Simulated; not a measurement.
# FeB: reading a single point

```
CELL_PARAMETERS angstrom
4.10174 0.00000 0.00000
0.00000 5.56108 0.00000
0.00000 0.00000 2.98143
ATOMIC_POSITIONS crystal
Fe 0.12500 0.18000 0.25000
Fe 0.87500 0.82000 0.75000
Fe 0.62500 0.32000 0.75000
Fe 0.37500 0.68000 0.25000
B 0.61000 0.03600 0.25000
B 0.39000 0.96400 0.75000
B 0.11000 0.46400 0.75000
B 0.89000 0.53600 0.25000
```

The numbers come from plane-wave PAW DFT: r2SCAN, no spin polarisation, 500 eV, 7×6×10 Γ-centred k points, fermi-dirac occupations (width 0.1 eV). Nothing was relaxed.

Stress: The pressure is -26.1 GPa (compression positive), so with the atoms held at these fractions the cell would first shrink. The principal stresses -30.9, -27.6, -19.8 GPa differ, so its shape would change too.
Formation energy: 0.05 eV an atom against the elements' usual phases (free molecules for gases, crystals otherwise, with no correction for O₂ or N₂), too near zero to call. Relaxing would lower it.
Electronic structure: It is a metal, with about 13 states/eV a cell as the mean within 0.25 eV of the Fermi level, mostly Fe d (94 %).
Charges: Bader charges in e: Fe +0.46, B -0.46. In the mean Fe gives up most and B takes most.

Origin: a database entry at a rescaled volume. Caveats: no spin polarisation, so a magnetic state may lie lower; atoms or cell far from equilibrium.

The run behind this (8 atoms in its input) took 98 s on one thread (processor not recorded). The program was a development build.
